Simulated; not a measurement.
Input and command of a calculation (plane waves; scalar-relativistic PAW potentials unless the input names others):

```yaml
crystal:
  lattice:
    - [5.2771383253, 0.0, 0.0]
    - [2.5713817725, 4.6082735036, 0.0]
    - [0.0, 0.0, 27.1572366558]
  atoms:
    - { symbol: O, position: [0.9758765964, 0.5181204602, 0.2761694827] }
    - { symbol: La, position: [0.0042802585, 0.0042802585, 0.2829421476] }
    - { symbol: O, position: [0.4620363947, 0.5465241223, 0.2829421476] }
    - { symbol: O, position: [0.4904400568, 0.0326839206, 0.2897148124] }
    - { symbol: Ni, position: [0.672373678, 0.672373678, 0.3230229084] }
    - { symbol: O, position: [0.8543072993, 0.3120634355, 0.3563310045] }
    - { symbol: La, position: [0.3404670975, 0.3404670975, 0.3631036693] }
    - { symbol: O, position: [0.8827109613, 0.7982232337, 0.3631036693] }
    - { symbol: O, position: [0.3688707596, 0.8266268958, 0.3698763341] }
    - { symbol: Ni, position: [0.0085605171, 0.0085605171, 0.4031844302] }
    - { symbol: O, position: [0.6482502745, 0.1904941383, 0.4364925263] }
    - { symbol: La, position: [0.6766539366, 0.6766539366, 0.4432651911] }
    - { symbol: O, position: [0.1344100728, 0.2188978004, 0.4432651911] }
    - { symbol: O, position: [0.1628137348, 0.7050575986, 0.4500378559] }
    - { symbol: Ni, position: [0.3447473561, 0.3447473561, 0.483345952] }
    - { symbol: O, position: [0.5266809773, 0.9844371135, 0.516654048] }
    - { symbol: La, position: [0.0128407756, 0.0128407756, 0.5234267128] }
    - { symbol: O, position: [0.5550846394, 0.4705969118, 0.5234267128] }
    - { symbol: O, position: [0.0412444377, 0.4990005739, 0.5301993777] }
    - { symbol: Ni, position: [0.6809341951, 0.6809341951, 0.5635074737] }
    - { symbol: O, position: [0.3206239525, 0.8628678163, 0.5968155698] }
    - { symbol: La, position: [0.3490276146, 0.3490276146, 0.6035882346] }
    - { symbol: O, position: [0.8067837508, 0.8912714784, 0.6035882346] }
    - { symbol: O, position: [0.8351874129, 0.3774312767, 0.6103608994] }
    - { symbol: Ni, position: [0.0171210341, 0.0171210341, 0.6436689955] }
    - { symbol: O, position: [0.1990546553, 0.6568107915, 0.6769770916] }
    - { symbol: La, position: [0.6852144536, 0.6852144536, 0.6837497564] }
    - { symbol: O, position: [0.2274583174, 0.1429705898, 0.6837497564] }
    - { symbol: O, position: [0.7136181157, 0.1713742519, 0.6905224212] }
    - { symbol: Ni, position: [0.3533078731, 0.3533078731, 0.7238305173] }
basis:
  ecutwfc: "800 eV"
kpoints:
  mp_grid: { grid: [8, 8, 1] }
hamiltonian:
  xc: lda
scf:
  occupations: { method: gaussian, width: 0.1 }
output:
  forces: true
  eigenvalues: true
  stress: true
efield:
  axis: 3
  dipole_correction: true
  ramp_width: 0.04
```

```bash
dft run input.yaml --threads 8 --pin off --max-ram 20480MiB --backend cpu --events-out ev --progress --plain --runs-dir out
```

Abridged log:
```
Pseudopotentials: kind: paw
Pseudopotential: O, paw, valence charge 6, recommended cutoff 420 eV (normal)
Pseudopotential: La, paw, valence charge 11, recommended cutoff 420 eV (normal)
Pseudopotential: Ni, paw, valence charge 18, recommended cutoff 420 eV (normal)
Functional definition: SPW92
Crystal: 30 atoms, lattice volume = 660.423 Å³
Basis set: ecut = 800 eV, 33973 PW (Γ)
Bands: 171, of which v1, the nominal top of the filled ones, is band 141 counted from 1 (140 counted from 0)
Symmetry: 1 space group operations
Space group: P1 (ITA 1), of the structure as read, at distance tolerance 8.7e-5 Å
k-points: 34 of 64 (time reversal used)
Initial density: superposition of atomic densities (neutral atoms: chi_scale 0, normalization atom), corrected by the library's trained network
Initial wavefunctions: pseudopotential atomic-orbital guess
Functional: x = slater, c = lda
SCF iter   1: F=—  HF=-81108.389085 eV  |F-HF|=—  |Δ(HF+E_count)|=         —  Δρ=1.79e-2  dr2=3.98e0  ethr=1.77e-3  p=0.183 e·Å  D=5.00e-2 V/Å  ΔV_dip=-1.36 eV  dr2_dipole=1.27e0  V_vac-E_F(+/−)=3.60/4.96 eV  ⟨swp⟩=9.2  Hψ=28126  notcnv=0  defer=28
efield: sawtooth ramp at fractional position 0.9800 (placed from the atoms, in the widest stretch of the axis that holds none; the zero of the levels goes with the place), width 0.0400; the density the first Hamiltonian is built on has a dipole p = 0.183 e·Å; the dipole correction subtracts the counter field D = 5.00e-2 V/Å, which shifts the + side's vacuum level by -1.36 eV against the − side's; the planar-averaged density in the ramp window peaks in size at 1.6e-5 e/Å³
SCF iter   2: F=—  HF=-81108.408382 eV  |F-HF|=—  |Δ(HF+E_count)|=   1.93e-2  Δρ=1.77e-2  dr2=1.60e0  ethr=1.41e-3  p=0.184 e·Å  D=5.04e-2 V/Å  ΔV_dip=-1.37 eV  dr2_dipole=5.83e-2  V_vac-E_F(+/−)=3.79/5.16 eV  ⟨swp⟩=3.1  Hψ=11259  notcnv=0  defer=689
SCF iter   3: F=—  HF=-81108.074762 eV  |F-HF|=—  |Δ(HF+E_count)|=   3.34e-1  Δρ=3.73e-3  dr2=1.48e-1  ethr=5.66e-4  p=0.182 e·Å  D=4.98e-2 V/Å  ΔV_dip=-1.35 eV  dr2_dipole=6.94e-2  V_vac-E_F(+/−)=3.77/5.13 eV  ⟨swp⟩=3.0  Hψ=8779  notcnv=0  defer=689
SCF iter   4: F=—  HF=-81108.072245 eV  |F-HF|=—  |Δ(HF+E_count)|=   2.52e-3  Δρ=2.69e-3  dr2=4.74e-2  ethr=5.23e-5  p=0.169 e·Å  D=4.64e-2 V/Å  ΔV_dip=-1.26 eV  dr2_dipole=5.73e-3  V_vac-E_F(+/−)=3.88/5.13 eV  ⟨swp⟩=2.1  Hψ=7093  notcnv=0  defer=689
SCF iter   5: F=—  HF=-81108.070130 eV  |F-HF|=—  |Δ(HF+E_count)|=   2.12e-3  Δρ=1.15e-3  dr2=8.54e-3  ethr=1.68e-5  p=0.170 e·Å  D=4.65e-2 V/Å  ΔV_dip=-1.26 eV  dr2_dipole=5.46e-5  V_vac-E_F(+/−)=3.87/5.14 eV  ⟨swp⟩=1.8  Hψ=6875  notcnv=0  defer=689
SCF iter   6: F=—  HF=-81108.070104 eV  |F-HF|=—  |Δ(HF+E_count)|=   2.60e-5  Δρ=9.54e-4  dr2=6.35e-3  ethr=3.03e-6  p=0.169 e·Å  D=4.62e-2 V/Å  ΔV_dip=-1.25 eV  dr2_dipole=3.92e-4  V_vac-E_F(+/−)=3.89/5.14 eV  ⟨swp⟩=1.6  Hψ=6286  notcnv=0  defer=689
SCF iter   7: F=—  HF=-81108.070005 eV  |F-HF|=—  |Δ(HF+E_count)|=   9.89e-5  Δρ=4.24e-4  dr2=1.37e-3  ethr=2.25e-6  p=0.168 e·Å  D=4.60e-2 V/Å  ΔV_dip=-1.25 eV  dr2_dipole=3.17e-7  V_vac-E_F(+/−)=3.89/5.14 eV  ⟨swp⟩=1.1  Hψ=5132  notcnv=0  defer=689
SCF iter   8: F=—  HF=-81108.070002 eV  |F-HF|=—  |Δ(HF+E_count)|=   3.08e-6  Δρ=1.88e-4  dr2=2.86e-4  ethr=4.85e-7  p=0.168 e·Å  D=4.61e-2 V/Å  ΔV_dip=-1.25 eV  dr2_dipole=3.75e-5  V_vac-E_F(+/−)=3.88/5.14 eV  ⟨swp⟩=2.0  Hψ=5792  notcnv=0  defer=689
SCF iter   9: F=—  HF=-81108.070023 eV  |F-HF|=—  |Δ(HF+E_count)|=   2.09e-5  Δρ=9.37e-5  dr2=5.60e-5  ethr=1.02e-7  p=0.168 e·Å  D=4.62e-2 V/Å  ΔV_dip=-1.25 eV  dr2_dipole=4.24e-8  V_vac-E_F(+/−)=3.88/5.14 eV  ⟨swp⟩=1.4  Hψ=5818  notcnv=0  defer=689
SCF iter  10: F=—  HF=-81108.070288 eV  |F-HF|=—  |Δ(HF+E_count)|=   2.65e-4  Δρ=6.46e-5  dr2=3.03e-5  ethr=1.99e-8  p=0.169 e·Å  D=4.62e-2 V/Å  ΔV_dip=-1.26 eV  dr2_dipole=2.51e-6  V_vac-E_F(+/−)=3.88/5.14 eV  ⟨swp⟩=2.0  Hψ=6998  notcnv=0  defer=689
SCF iter  11: F=—  HF=-81108.070288 eV  |F-HF|=—  |Δ(HF+E_count)|=   2.27e-7  Δρ=2.82e-5  dr2=7.14e-6  ethr=1.07e-8  p=0.169 e·Å  D=4.62e-2 V/Å  ΔV_dip=-1.25 eV  dr2_dipole=1.65e-6  V_vac-E_F(+/−)=3.88/5.14 eV  ⟨swp⟩=1.2  Hψ=5255  notcnv=0  defer=689
SCF iter  12: F=—  HF=-81108.070288 eV  |F-HF|=—  |Δ(HF+E_count)|=   1.77e-7  Δρ=1.84e-5  dr2=2.75e-6  ethr=2.53e-9  p=0.169 e·Å  D=4.62e-2 V/Å  ΔV_dip=-1.25 eV  dr2_dipole=4.68e-7  V_vac-E_F(+/−)=3.88/5.14 eV  ⟨swp⟩=1.4  Hψ=5398  notcnv=0  defer=689
SCF iter  13: F=—  HF=-81108.070288 eV  |F-HF|=—  |Δ(HF+E_count)|=   1.11e-8  Δρ=8.27e-6  dr2=4.10e-7  ethr=9.74e-10  p=0.169 e·Å  D=4.62e-2 V/Å  ΔV_dip=-1.25 eV  dr2_dipole=8.12e-9  V_vac-E_F(+/−)=3.88/5.14 eV  ⟨swp⟩=1.4  Hψ=5534  notcnv=0  defer=689
SCF iter  14: F=—  HF=-81108.070288 eV  |F-HF|=—  |Δ(HF+E_count)|=   1.94e-8  Δρ=3.73e-6  dr2=1.32e-7  ethr=1.45e-10  p=0.169 e·Å  D=4.62e-2 V/Å  ΔV_dip=-1.25 eV  dr2_dipole=2.15e-8  V_vac-E_F(+/−)=3.88/5.14 eV  ⟨swp⟩=2.0  Hψ=6656  notcnv=0  defer=689
SCF iter  15: F=-81108.070288 eV  HF=-81108.070288 eV  |F-HF|=3.16e-8  |Δ(HF+E_count)|=   1.76e-8  Δρ=2.47e-6  dr2=3.74e-8  ethr=3.55e-11  p=0.169 e·Å  D=4.62e-2 V/Å  ΔV_dip=-1.25 eV  dr2_dipole=8.07e-10  V_vac-E_F(+/−)=3.88/5.14 eV  ⟨swp⟩=28.2  Hψ=35142  notcnv=0
SCF 1 converged in 15 iterations: F = -81108.070288 eV  dr2 = 3.74e-8
SCF converged after 15 iterations
Free energy (F): -81108.070288 eV
Harris-Foulkes:  -81108.070288 eV  (|F-HF|=3.16e-8)
Internal energy: -81107.997813 eV  (E = F + TS)
E sigma→0 (E₀):  -81108.034051 eV
Entropy (-TS):   -0.072475 eV (-2.416 meV/atom)
Fermi energy:    4.361364 eV
Dipole field:    D = 0.046214 V/Å  (p = 0.168667 e·Å, saw-weighted, corrected)
Work function:   Φ+ = 3.8802 eV   Φ− = 5.1353 eV
Levels:          The Fermi level and band energies are counted from a zero that moves with the ramp; work functions are not
--- Forces (eV/Å), atoms counted from 1 ---
  atom   1  O     -0.56935466     0.45924949     1.46705414
  atom   2  La     0.03319230    -0.07427621     0.28717992
  atom   3  O      0.66660004     0.31107163     1.37042271
  atom   4  O      0.09681461    -1.12749799     0.79593050
  atom   5  Ni    -0.54986062     0.88463407    -3.06832273
  atom   6  O      0.02320159    -0.58700365     0.03231560
  atom   7  La     0.00481949    -0.03711067    -1.44881108
  atom   8  O      0.40646857     0.11631330     0.20819873
  atom   9  O     -0.06809941     0.06377545     0.41371461
  atom  10  Ni    -0.06305272    -0.00685539    -0.03453129
  atom  11  O      0.21043825    -0.11444128     0.04673466
  atom  12  La    -0.02604551     0.02079640    -0.22580156
  atom  13  O     -0.18129801    -0.02202834     0.08877676
  atom  14  O     -0.00349812     0.17525870     0.09434981
  atom  15  Ni     0.04225634    -0.06447933    -0.04977646
  atom  16  O     -0.00652053    -0.01239283     0.05176552
  atom  17  La     0.00867180    -0.01239122    -0.14471286
  atom  18  O      0.01205929    -0.04441060     0.06330342
  atom  19  O     -0.00905650    -0.00258061     0.08295463
  atom  20  Ni    -0.01615331     0.10570661    -0.13278856
  atom  21  O      0.16943751    -0.12177976     0.12242316
  atom  22  La     0.01588806    -0.07199804    -0.00180367
  atom  23  O     -0.31069757    -0.25737198     0.18794766
  atom  24  O      0.00565890     0.52207437     0.27571530
  atom  25  Ni     0.10518851    -0.14995544     1.50654431
  atom  26  O     -0.10219106    -0.36707257     0.88473286
  atom  27  La     0.10042732    -0.02298792    -1.57567766
  atom  28  O      0.67767035     0.32230352     0.40446380
  atom  29  O     -0.84799958     0.51792513     0.65611171
  atom  30  Ni     0.17504442    -0.40247841    -2.35828374
--- Stress (GPa, compression-positive) ---
       -2.976294       0.001980       0.058505
        0.001979      -3.036201      -0.093924
        0.058505      -0.093922      -2.551846
  P = ⅓ Tr σ = -2.8548 GPa (-28.548 kbar)
```

Apart from outputs and empty bands, the input differs from a reference run on usual settings in basis.ecutwfc: 420 → "800 eV". The reference, at the same geometry (not necessarily relaxed), gave pressure -2.84 GPa (averaged over a cell that holds vacuum), largest force 3.240 eV/Å, no gap on the mesh. This run converged in 15 SCF iterations (reference: 15) with an energy at zero smearing 6.56 meV/atom below the reference's, pressure -2.85 GPa (averaged over a cell that holds vacuum), largest force 3.240 eV/Å, no gap on the mesh.

It took 3.6 min on 8 threads of Arm Neoverse V2 (shared host), peak memory 13 GiB.